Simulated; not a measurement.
GdTaO₄: computed properties

Computed with DFT PBE, scalar-relativistic, plane waves, PAW.

Settings: cutoff 420 eV, Γ-centred mesh 6×4×4 on the computed 12-atom cell, Gaussian smearing of 0.02 eV; collinear spin from starting moments 7.5 7.5 0.0 0.0 0.0 0.0 0.0 0.0 0.0 0.0 0.0 0.0 μB.

The structure is relaxed at this level of theory with its symmetry kept, and needn't be the ground state of this composition.

```
Gd Ta O
1.0
     5.19745    0.00000   -0.00523
     0.00000    5.58213    0.00000
    -0.62419    0.00000    5.35034
Gd Ta O
2 2 8
Direct
  0.50000 0.76722 0.75000
  0.50000 0.23278 0.25000
  0.00000 0.31059 0.75000
  0.00000 0.68941 0.25000
  0.22780 0.43463 0.50418
  0.77220 0.43463 0.99582
  0.77220 0.56537 0.49582
  0.22780 0.56537 0.00418
  0.24780 0.09091 0.89517
  0.75220 0.09091 0.60483
  0.75220 0.90909 0.10483
  0.24780 0.90909 0.39517
```

(1) Formation energy from the elements' standard states (uncorrected)?

(2) Kohn–Sham band gap?

(3) Orbital (Löwdin) character of the top 1 eV of the valence band?

(4) Orbital (Löwdin) character of the lowest 1 eV of the conduction band?

(5) Total moment?

(6) Moment by site (μB)?

Spin-orbit coupling is left out, which matters for the bands of heavy elements.

Only this magnetic start was tried.

Answers

(1) -3.224 eV/atom.

(2) 3.33 eV.

(3) O 2p 86 %, Gd 4f 8 %.

(4) Gd 4f 89 %.

(5) 14.00 μB per cell.

(6) Gd1 6.82, Gd2 6.82.

It was relaxed from a cell as deposited in COD. Kohn–Sham gaps at this level usually fall short of measured ones. The 4f shell has no Hubbard U here. Löwdin shares on free-atom orbitals overweight diffuse shells in the empty bands.

Timing: of two of the runs behind this (inputs of 12 atoms), the shorter took 1.8 min of wall time and the longer 2.8 min, on 4 threads of Intel Xeon at 2.7 GHz. For example: PBE cell relaxation, 2.8 min. Launch command: `dft run input.yaml --threads 4 --pin off --max-ram 8192MiB --backend cpu --events-out ev --progress --plain --runs-dir out`. The hosts were shared, so the times are rough. The program was a development build.
